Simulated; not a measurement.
# TiPt (Pm-3m): convergence with wavefunction cutoff

Aim: find how far wavefunction cutoff must go before the results for TiPt settle, at PBE. This setting moves, with any that are tied to it; all else stays.

Program: an electronic-structure code. These are calculated values, not measurements. Logs are shortened: lines on timing, memory, paths and dates and some standing lists are left out, and cuts for length are marked.

## 1. The crystal as given

It takes space group Pm-3m (No. 221, cubic). The conventional cell has a = 3.192 Å, b = 3.192 Å, c = 3.192 Å, α = 90.00°, β = 90.00°, γ = 90.00°. Pt (site symmetry m-3m) has 8 Ti at 2.76 Å as nearest neighbours. Around Ti (site symmetry m-3m) lie 8 Pt at 2.76 Å.

## 2. With wavefunction cutoff 200 eV

input.yaml reads:

```yaml
crystal:
  lattice:
    - [3.192, 0.0, 0.0]
    - [0.0, 3.192, 0.0]
    - [0.0, 0.0, 3.192]
  atoms:
    - { symbol: Pt, position: [0.0, 0.0, 0.0] }
    - { symbol: Ti, position: [0.5, 0.5, 0.5] }
hamiltonian:
  xc: pbe
  pseudopotentials: { kind: paw_fr }
magnetization:
  noncollinear: true
  spin_orbit: true
kpoints:
  mp_grid: { grid: [7, 7, 7] }
scf:
  occupations: { method: gaussian, width: 0.05 }
output:
  forces: true
  stress: true
  eigenvalues: true
basis:
  ecutwfc: "200 eV"
```

Potentials or basis: built-in PAW.

Started as:

```console
$ dft run input.yaml --threads 2 --pin off --max-ram 5632MiB --backend cpu --events-out ev --progress --plain --runs-dir out
```

Run time: 3 s. Hardware: 2 threads of AMD EPYC (Zen 3), shared host; peak memory 0.44 GiB.

Results:

| Quantity | Value |
| --- | --- |
| Free energy | -15042.8462 eV |
| Pressure | 12.4 GPa |
| Band gap on the k mesh | none (metal or under the smearing width) |

## 3. With wavefunction cutoff 250 eV

input.yaml: that of step 2 with these lines changed.

```diff
@@ -23,2 +23,2 @@
 basis:
-  ecutwfc: "200 eV"
+  ecutwfc: "250 eV"
```

Potentials or basis: built-in PAW.

Started as:

```console
$ dft run input.yaml --threads 2 --pin off --max-ram 5632MiB --backend cpu --events-out ev --progress --plain --runs-dir out
```

Wall time 2.8 s (2 threads of AMD EPYC (Zen 3), shared host); peak memory 0.44 GiB.

What came out:

* Free energy: -15056.5352 eV
* Pressure: -1.2 GPa
* Band gap on the k mesh: none (metal or under the smearing width)

## 4. With wavefunction cutoff 300 eV

input.yaml: that of step 3 with these lines changed.

```diff
@@ -23,2 +23,2 @@
 basis:
-  ecutwfc: "250 eV"
+  ecutwfc: "300 eV"
```

Started as:

```console
$ dft run input.yaml --threads 2 --pin off --max-ram 5632MiB --backend cpu --events-out ev --progress --plain --runs-dir out
```

Run time: 4.9 s. Hardware: 2 threads of AMD EPYC (Zen 3), shared host; peak memory 0.43 GiB.

Results:

```yaml
Free_energy: -15058.6590 eV
Pressure: -2.9 GPa
Band_gap_on_the_k_mesh: none (metal or under the smearing width)
```

## 5. With wavefunction cutoff 350 eV

input.yaml: that of step 4 with these lines changed.

```diff
@@ -23,2 +23,2 @@
 basis:
-  ecutwfc: "300 eV"
+  ecutwfc: "350 eV"
```

Started as:

```console
$ dft run input.yaml --threads 2 --pin off --max-ram 5632MiB --backend cpu --events-out ev --progress --plain --runs-dir out
```

Wall time 4.5 s (2 threads of AMD EPYC (Zen 3), shared host); peak memory 0.44 GiB.

What came out:

```
Free energy            : -15058.9158 eV
Pressure               : -2.5 GPa
Band gap on the k mesh : none (metal or under the smearing width)
```

## 6. With wavefunction cutoff 400 eV

input.yaml: that of step 5 with these lines changed.

```diff
@@ -23,2 +23,2 @@
 basis:
-  ecutwfc: "350 eV"
+  ecutwfc: "400 eV"
```

Potentials or basis: built-in PAW.

Started as:

```console
$ dft run input.yaml --threads 2 --pin off --max-ram 5632MiB --backend cpu --events-out ev --progress --plain --runs-dir out
```

It took 5.2 s on 2 threads of AMD EPYC (Zen 3), shared host; peak memory 0.45 GiB.

It converged, with:

```yaml
Free_energy: -15058.9308 eV
Pressure: -2.5 GPa
Band_gap_on_the_k_mesh: none (metal or under the smearing width)
```

## 7. With wavefunction cutoff 450 eV

input.yaml: that of step 6 with these lines changed.

```diff
@@ -23,2 +23,2 @@
 basis:
-  ecutwfc: "400 eV"
+  ecutwfc: "450 eV"
```

Started as:

```console
$ dft run input.yaml --threads 2 --pin off --max-ram 5632MiB --backend cpu --events-out ev --progress --plain --runs-dir out
```

Wall time 6.3 s (2 threads of AMD EPYC (Zen 3), shared host); peak memory 0.47 GiB.

Results (log left out):

- Free energy: -15058.9326 eV
- Pressure: -2.5 GPa
- Band gap on the k mesh: none (metal or under the smearing width)

## 8. With wavefunction cutoff 500 eV

input.yaml: that of step 7 with these lines changed.

```diff
@@ -23,2 +23,2 @@
 basis:
-  ecutwfc: "450 eV"
+  ecutwfc: "500 eV"
```

Started as:

```console
$ dft run input.yaml --threads 2 --pin off --max-ram 5632MiB --backend cpu --events-out ev --progress --plain --runs-dir out
```

Wall time 5.9 s (2 threads of AMD EPYC (Zen 3), shared host); peak memory 0.48 GiB.

Results (log left out):

| Item | Value |
| --- | --- |
| Free energy | -15058.9341 eV |
| Pressure | -2.5 GPa |
| Band gap on the k mesh | none (metal or under the smearing width) |

## 9. With wavefunction cutoff 600 eV

input.yaml: that of step 8 with these lines changed.

```diff
@@ -23,2 +23,2 @@
 basis:
-  ecutwfc: "500 eV"
+  ecutwfc: "600 eV"
```

Potentials or basis: built-in PAW.

Started as:

```console
$ dft run input.yaml --threads 2 --pin off --max-ram 5632MiB --backend cpu --events-out ev --progress --plain --runs-dir out
```

Wall time 8.9 s (2 threads of AMD EPYC (Zen 3), shared host); peak memory 0.5 GiB.

It converged, with:

- Free energy: -15058.9348 eV
- Pressure: -2.5 GPa
- Band gap on the k mesh: none (metal or under the smearing width)

## 10. With wavefunction cutoff 800 eV

input.yaml: that of step 9 with these lines changed.

```diff
@@ -23,2 +23,2 @@
 basis:
-  ecutwfc: "600 eV"
+  ecutwfc: "800 eV"
```

Potentials or basis: built-in PAW.

Started as:

```console
$ dft run input.yaml --threads 2 --pin off --max-ram 5632MiB --backend cpu --events-out ev --progress --plain --runs-dir out
```

Log:

```text
Warning: RAYON_NUM_THREADS=2 ignored (pool sized by the plan → 2); use --threads N
Engine: dft, x86_64-unknown-linux-gnu
Pseudopotentials: kind: paw_fr
Pseudopotential: Pt, paw_fr, valence charge 18, recommended cutoff 420 eV (normal), Pt.paw#standard-fr
Pseudopotential: Ti, paw_fr, valence charge 12, recommended cutoff 420 eV (normal), Ti.paw#standard-fr
Functional definition: PBE
  parameter kappa = 0.804
  parameter beta = 0.06672455060314922
  exchange = pbe_x(kappa = kappa, mu = beta*pi^2/3)
  correlation = pbe_c(beta = beta)
non-collinear run that drives no moment, with spin-orbit: no starting moment large enough to seed its density (crystal.atoms[].spin), no starting occupations that ask for one, no magnetisation constraint and no magnetic field, so the semilocal B_xc is pinned to zero
Crystal: 2 atoms, lattice volume = 32.523 Å³
Basis set: ecut = 800 eV, 1743 PW (Γ), exchange–correlation on 60×60×60 points (8 copies of the dense FFT grid, shifted against one another)
Bands: 38, of which v1, the nominal top of the filled ones, is band 30 counted from 1 (29 counted from 0)
Symmetry: 48 space group operations + 48 with time reversal
Magnetic group: BNS 221.93 (UNI 1595), of the structure as read, at distance tolerance 3.2e-5 Å
k-points: 20 of 343
Projection manifold: j_resolved (fully-relativistic pseudo-atomic orbitals)
Non-local potential: Pt, projectors of the file, l = 0: 3, l = 1: 4, l = 2: 4, l = 3: 2
Non-local potential: Ti, projectors of the file, l = 0: 3, l = 1: 4, l = 2: 6, l = 3: 2
PAW form: soft (Blöchl's): semilocal exchange-correlation on the pseudo side does not see the compensation charge
PAW one-centre angular grid: Pt, 590 points (default); XC on 64 Gauss nodes
PAW one-centre angular grid: Ti, 590 points (default); XC on 96 Gauss nodes
Initial density: superposition of atomic densities (chi_scale 0.1, normalization cell, long waves kept (reshape's long-wave potential 0.00 eV rms))
Initial wavefunctions: pseudopotential atomic-orbital guess
Functional: x = pbe(κ = 0.804, μ = 0.2195149727645171), c = pbe(β = 0.06672455060314922)
SCF iter   1: F=—  HF=-15064.786639 eV  |F-HF|=—  |Δ(HF+E_count)|=         —  Δρ=3.55e-1  dr2=7.34e1  dr2_m=0.00e0 (ungated)  ethr=3.10e-3  |M|=0.00e0 ∫|m|=0.00e0 μB  |m|>n=0.0e0 m-floor=0.0e0 τ_xc=0.0e0  β_m=0.30  ⟨swp⟩=6.5  Hψ=1674  notcnv=0
preconditioner: auto → none  [insulator: Δε(μ)=0.072 eV  Ē_g=4.003 eV  σ=0.050 eV  W_gap=0.68  n_scr=6 (ndim 8)  ℏωp=24.4 eV  f_vac=0.000  D(μ)=2.93/eV (n_scr^D=32)  ε∞_Penn≈38.0]
SCF iter   2: F=—  HF=-15073.876540 eV  |F-HF|=—  |Δ(HF+E_count)|=    9.09e0  Δρ=3.11e-1  dr2=5.32e1  dr2_m=0.00e0 (ungated)  ethr=3.10e-3  |M|=0.00e0 ∫|m|=0.00e0 μB  |m|>n=0.0e0 m-floor=0.0e0 τ_xc=0.0e0  β_m=0.23  ⟨swp⟩=4.4  Hψ=1060  notcnv=0  defer=56
[... 8 lines left out ...]
SCF iter  11: F=—  HF=-15058.935315 eV  |F-HF|=—  |Δ(HF+E_count)|=   1.35e-5  Δρ=3.68e-4  dr2=7.43e-5  dr2_m=0.00e0 (ungated)  ethr=6.91e-8  |M|=0.00e0 ∫|m|=0.00e0 μB  |m|>n=0.0e0 m-floor=0.0e0 τ_xc=0.0e0  β_m=0.89  ⟨swp⟩=1.9  Hψ=443  notcnv=0  defer=54
SCF iter  12: F=—  HF=-15058.935307 eV  |F-HF|=—  |Δ(HF+E_count)|=   8.02e-6  Δρ=9.48e-5  dr2=5.12e-6  dr2_m=0.00e0 (ungated)  ethr=6.91e-8  |M|=0.00e0 ∫|m|=0.00e0 μB  |m|>n=0.0e0 m-floor=0.0e0 τ_xc=0.0e0  β_m=0.94  ⟨swp⟩=2.0  Hψ=445  notcnv=0  defer=54
SCF iter  13: F=-15058.935306 eV  HF=-15058.935306 eV  |F-HF|=1.20e-8  |Δ(HF+E_count)|=   5.81e-7  Δρ=5.51e-6  dr2=1.28e-8  dr2_m=0.00e0 (ungated)  ethr=3.33e-10  |M|=0.00e0 ∫|m|=0.00e0 μB  |m|>n=0.0e0 m-floor=0.0e0 τ_xc=0.0e0  ⟨swp⟩=8.8  Hψ=1630  notcnv=0
SCF 1 converged in 13 iterations: F = -15058.935306 eV  dr2 = 1.28e-8
SCF converged after 13 iterations
Magnetization: |M| = 0.0000 μB,  M = (+0.0000, +0.0000, +0.0000) μB
Absolute magnetization: 0.0000 μB (∫|m|)
  site 0: m = (+0.0000, +0.0000, +0.0000) μB, |m| = 0.0000 μB  (R = 1.14 Å)
  site 1: m = (+0.0000, +0.0000, +0.0000) μB, |m| = 0.0000 μB  (R = 1.14 Å)
Free energy (F): -15058.935306 eV
Harris-Foulkes:  -15058.935306 eV  (|F-HF|=1.20e-8)
Internal energy: -15058.929745 eV  (E = F + TS)
E sigma→0 (E₀):  -15058.932526 eV
Entropy (-TS):   -0.005561 eV (-2.780 meV/atom)
Fermi energy:    18.340181 eV
--- Per-component energies (eV) ---
  E_band       = -338.809653
  E_kinetic    = 908.912581
  E_local      = -2433.733823  (includes V_loc(G=0)·N_el)
  E_nonlocal   = 193.734658
  E_hartree    = 936.156094
  E_xc         = -360.280244
  E_vxc        = -426.157891  (∫ρ·V_xc dr)
  E_paw        = -10527.214509  (= ΣΔE_a)
  E_vpaw       = -453.877078  (= ΣTr[D̂ρ^β])
  E_aug_tail   = 0.000022  (compensation charges beyond the density's cutoff)
  E_ewald      = -3776.504524
  E_smearing   = -0.005561  (= −TS)
  E_closure    = -0.000000  (closes the sum)
  Σ components = -15058.935306   (vs F -15058.935306, Δ=0.00e0)
--- Forces (eV/Å), atoms counted from 1 ---
  atom   1  Pt     0.00000000     0.00000000     0.00000000
  atom   2  Ti     0.00000000    -0.00000000     0.00000000
  max |Σ_I F_I| component: 1.05e-29 eV/Å
--- Stress (GPa, compression-positive) ---
       -2.520887      -0.000000       0.000000
        0.000000      -2.520887       0.000000
        0.000000       0.000000      -2.520887
  P = ⅓ Tr σ = -2.5209 GPa (-25.209 kbar)
--- Band table (eV; the first three rows and the last of 20) ---
  k-point 0: bands = ["-80.2614", "-80.2614", "-45.5903", "-45.5903", "-39.2653", "-39.2653", "-30.6033", "-30.6033", "-30.6033", "-30.6033", "-15.8719", "-15.8719", "-15.2061", "-15.2061", "-15.2061", "-15.2061", "9.7654", "9.7654", "12.6905", "12.6905", "12.6905", "12.6905", "15.1994", "15.1994", "15.1994", "15.1994", "15.8833", "15.8833", "19.0100", "19.0100", "19.0100", "19.0100", "20.5026", "20.5026", "20.5026", "20.5026", "20.6896", "20.6896"]
  k-point 1: bands = ["-80.2611", "-80.2611", "-45.5915", "-45.5915", "-39.2630", "-39.2630", "-30.6108", "-30.6108", "-30.6020", "-30.6020", "-15.8806", "-15.8806", "-15.2264", "-15.2264", "-15.2052", "-15.2052", "10.1423", "10.1423", "12.8270", "12.8270", "12.9151", "12.9151", "15.1314", "15.1314", "15.2298", "15.2298", "15.8762", "15.8762", "18.7431", "18.7431", "19.0807", "19.0807", "19.9348", "19.9348", "20.0807", "20.0807", "20.4288", "20.4288"]
  k-point 2: bands = ["-80.2606", "-80.2606", "-45.5942", "-45.5942", "-39.2577", "-39.2577", "-30.6276", "-30.6276", "-30.5991", "-30.5991", "-15.9025", "-15.9025", "-15.2693", "-15.2693", "-15.2034", "-15.2034", "11.1378", "11.1378", "13.1732", "13.1732", "13.4830", "13.4830", "14.9912", "14.9912", "15.2475", "15.2475", "15.9568", "15.9568", "18.0908", "18.0908", "18.8746", "18.8746", "19.1795", "19.1795", "19.2158", "19.2158", "20.0590", "20.0590"]
  k-point 19: bands = ["-80.2578", "-80.2578", "-45.6070", "-45.6070", "-39.2283", "-39.2283", "-30.6563", "-30.6563", "-30.6560", "-30.6560", "-15.9814", "-15.9814", "-15.3287", "-15.3287", "-15.3283", "-15.3283", "13.3027", "13.3027", "13.3972", "13.3972", "14.0472", "14.0472", "15.6580", "15.6580", "16.1002", "16.1002", "16.1352", "16.1352", "17.4167", "17.4167", "17.5850", "17.5850", "20.4152", "20.4152", "20.4253", "20.4253", "22.7062", "22.7062"]
```

It took 12 s on 2 threads of AMD EPYC (Zen 3), shared host; peak memory 0.56 GiB.

Results:

| Item | Value |
| --- | --- |
| Free energy | -15058.9353 eV |
| Pressure | -2.5 GPa |
| Band gap on the k mesh | none (metal or under the smearing width) |

## 11. The series at a glance

| wavefunction cutoff | energy less the tightest run, at zero smearing (meV/atom) | pressure (GPa) | SCF cycles | CPU time (s) | peak memory (GiB) |
| --- | --- | --- | --- | --- | --- |
| 200 eV | 8043.74 | 12.40 | 10 | 5.3 | 0.44 |
| 250 eV | 1200.05 | -1.21 | 9 | 5 | 0.44 |
| 300 eV | 138.16 | -2.91 | 12 | 8.7 | 0.43 |
| 350 eV | 9.77 | -2.50 | 12 | 8 | 0.44 |
| 400 eV | 2.27 | -2.50 | 13 | 9.3 | 0.45 |
| 450 eV | 1.37 | -2.51 | 13 | 11 | 0.47 |
| 500 eV | 0.61 | -2.52 | 13 | 11 | 0.48 |
| 600 eV | 0.23 | -2.52 | 13 | 17 | 0.5 |
| 800 eV | 0.00 | -2.52 | 13 | 22 | 0.56 |

Against the tightest run, the energy stays within 1 meV/atom from 500 eV on; the pressure stays within 0.1 GPa from 350 eV on. The tightest run that finished is the yardstick and may itself not be fully converged.
